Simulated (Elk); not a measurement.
## HfN with the speed of light scaled

```
Hf N
1.0
     0.00000    2.25600    2.25600
     2.25600    0.00000    2.25600
     2.25600    2.25600    0.00000
Hf N
1 1
Direct
  0.00000 0.00000 0.00000
  0.50000 0.50000 0.50000
```

The cell is entry 1539404 of the Crystallography Open Database, unrelaxed.

Level of theory: DFT with PBEsol, scalar-relativistic, in Elk 11.2.3 (with local patches); a Γ-centred 12×12×12 k mesh, Fermi–Dirac smearing of 0.054 eV, R·Kmax = 7.5, lmax = 8, sphere radii Hf 2.46, N 1.58 bohr, no spin polarisation. all-electron APW+lo with Dirac cores.

Spin–orbit coupling is left out of the bands (the Dirac cores keep it), which matters for the heavy atoms. Elk's basis wasn't converged run by run.

The speed of light is multiplied by the factor in the first column at a fixed cell: 100 is the non-relativistic limit, and factors under 1 make relativity stronger than in nature. Core levels are depths below the Fermi level (valence top where gapped); d and s states are counted within 12 eV under the Fermi level.

```csv
c/c0,"N(EF), interpolated DOS (states/eV/atom)",Hf 4s (eV),Hf 4p splitting (eV),centre of filled d (eV),filled s in the sphere (e),"sphere electrons − Z, Hf"
1,0.31,506.8,?,-4.31,0.16,-2.195
2,0.31,444.4,12.37,-4.16,0.13,-2.178
5,0.31,429.8,1.90,?,0.12,?
100,0.31,427.1,0.00,-4.11,0.12,-2.171
```

(1) What belongs in the row "5", column "sphere electrons − Z, Hf"?

(2) What belongs in the row "1", column "Hf 4p splitting (eV)"?

(3) Fill in "centre of filled d (eV)" for the row "5".

(4) One more run gave N(EF), interpolated DOS (states/eV/atom) = 0.31, Hf 4s (eV) = 567.9, Hf 4p splitting (eV) = 105.65, centre of filled d (eV) = -4.42, filled s in the sphere (e) = 0.21, sphere electrons − Z, Hf = -2.200. By which factor was the speed of light scaled?

(5) How does the Hf 4p splitting scale with c?

## Answers

(1) -2.172.

(2) 58.51.

(3) -4.12.

(4) 0.8. The s level of the table deepens steadily as c falls, which places it among the rows.

(5) From c/c0 = 1 to 5 it falls from 58.51 to 1.90 eV, a power of c^-2.13. First-order theory gives c^−2; the excess comes from higher orders in (Z/c)², which pull the p1/2 state in.

Time and hardware: 5 timed runs behind this (inputs of 2 atoms) took 52 to 59 s of wall time each (median 55 s), on one thread of Arm Neoverse N1. Launch command: `OMP_NUM_THREADS=1 elk`. The hosts were shared with other jobs.
